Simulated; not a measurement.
LaNiC2:

```
CELL_PARAMETERS angstrom
3.99680 0.00000 0.00000
0.00000 2.26940 3.05973
0.00000 -2.26940 3.05973
ATOMIC_POSITIONS crystal
La 0.00000 0.00054 0.00054
Ni 0.50000 0.61158 0.61158
C 0.50000 0.15180 0.45108
C 0.50000 0.45108 0.15180
```

The cell is a database's computed one.

Base run:

```yaml
Program: an electronic-structure code
Functional: PBEsol
Potentials_or_basis: built-in PAW
Cutoff: "420 eV (not typed: the program's choice for these potentials)"
k_mesh: 7 × 7 × 7
Occupations: fermi-dirac, width 0.05 eV
Spin: collinear spin, ferromagnetic start
Starting_moments: "[0.0, 1.0, 0.0, 0.0] μB"
```

Its results: band gap on the k mesh none (metal or under the smearing width); pressure -3.7 GPa; net moment 0.00 μB per cell; largest force 0.235 eV/Å.

Task: The run is repeated on the same cell with these changes: functional from PBEsol to PBE; k mesh from 7 × 7 × 7 to 3 × 3 × 3. What comes out?

Result: Band gap on the k mesh none (metal or under the smearing width); pressure 0.9 GPa; net moment 0.00 μB per cell; largest force 0.216 eV/Å.

Several settings changed at once, so the effect can't be laid on one alone.

Caveats: some runs use coarse meshes; the starting moments weren't kept; the PAW data sets come from PBE, with cores solved anew for the run's functional, which leaves a small shift of forces and pressure (some runs).

Of two timed runs behind this (inputs of 4 atoms), the shorter took 2.5 s of wall time and the longer 30 s, on 2 threads of Arm Neoverse V2. For example: PBE single point, 2.5 s. Launch command: `dft run input.yaml --threads 2 --pin off --max-ram 5120MiB --backend cpu --events-out ev --progress --plain --runs-dir out`. The hosts were shared, so the times are rough. The program was a development build.
